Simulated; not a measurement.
## Relaxing SrPb

The calculation used an electronic-structure code, DFT PBE, scalar-relativistic, plane waves, PAW. Cutoff 420 eV, Γ-centred k mesh, Gaussian smearing, no spin polarisation in the final step.

The start is a database structure of SrPb, space group Cmcm (No. 63).

```xyz
4
Lattice="2.5090 -6.1150 0.0000 2.5090 6.1150 0.0000 0.0000 0.0000 4.6480" Properties=species:S:1:pos:R:3 pbc="T T T"
Sr    2.5090   -4.5006    3.4860
Sr    2.5090    4.5006    1.1620
Pb    2.5090   -0.9539    3.4860
Pb    2.5090    0.9539    1.1620
```

Steps on the 4×4×4 mesh (4 atoms). 4 of 4 steps are shown, and the free energy counts from the last. Trial steps that were taken back and renewals of the plane-wave basis can be among the rows.

```json
{"step": "1", "ΔF (meV/atom)": "27.2", "V (Å³/atom)": "35.66", "P (GPa)": "2.29", "largest force component (eV/Å)": "0.643"}
{"step": "2", "ΔF (meV/atom)": "3.3", "V (Å³/atom)": "37.72", "P (GPa)": "-0.08", "largest force component (eV/Å)": "0.256"}
{"step": "3", "ΔF (meV/atom)": "0.1", "V (Å³/atom)": "37.83", "P (GPa)": "-0.08", "largest force component (eV/Å)": "0.033"}
{"step": "4", "ΔF (meV/atom)": "0.0", "V (Å³/atom)": "37.83", "P (GPa)": "-0.08", "largest force component (eV/Å)": "0.033"}
```

Steps on the 10×10×10 mesh (4 atoms). 5 of 6 steps are shown, and the free energy counts from the last.

```
step  ΔF (meV/atom) V (Å³/atom) P (GPa) largest force component (eV/Å)
   1            6.0        37.83    -0.18                           0.091
   2            1.3        37.50    -0.07                           0.027
   3            0.5        37.22     0.14                           0.013
   4            0.0        37.40    -0.02                           0.011
   6            0.0        37.40     0.00                           0.006
```

A final relaxation ran on a 10×10×10 mesh. The relaxed crystal, Cmcm (No. 63):

```cif
data_structure
_symmetry_space_group_name_H-M 'Cmcm'
_symmetry_Int_Tables_number 63
_cell_length_a 5.1273
_cell_length_b 12.4171
_cell_length_c 4.6990
_cell_angle_alpha 90.000
_cell_angle_beta 90.000
_cell_angle_gamma 90.000
_cell_volume 299.17
loop_
_atom_site_label
_atom_site_type_symbol
_atom_site_symmetry_multiplicity
_atom_site_Wyckoff_symbol
_atom_site_fract_x
_atom_site_fract_y
_atom_site_fract_z
_atom_site_occupancy
Sr1 Sr 4 c 0.00000 0.13341 0.25000 1
Pb1 Pb 4 c 0.00000 0.41521 0.25000 1
```

```yaml
Volume_per_atom: 37.40 Å³
Density: 6.55 g/cm³
Energy_over_the_elements: -0.55 eV/atom
Gap_on_the_10×10×10_mesh: 0 eV (a metal)
```

Energies over the elements count from the elements' standard structures at the same level, with no empirical corrections.

The final run used a 10×10×10 mesh on its 4-atom cell and 0.10 eV smearing. For metals, differences of a few meV/atom aren't resolved. Spin–orbit coupling is left out.

Symmetry constrained the relaxation, so the result can be a saddle point.

Cost: 3 runs of about 11 core-minutes in all, on AMD EPYC (Zen 3) (shared hosts).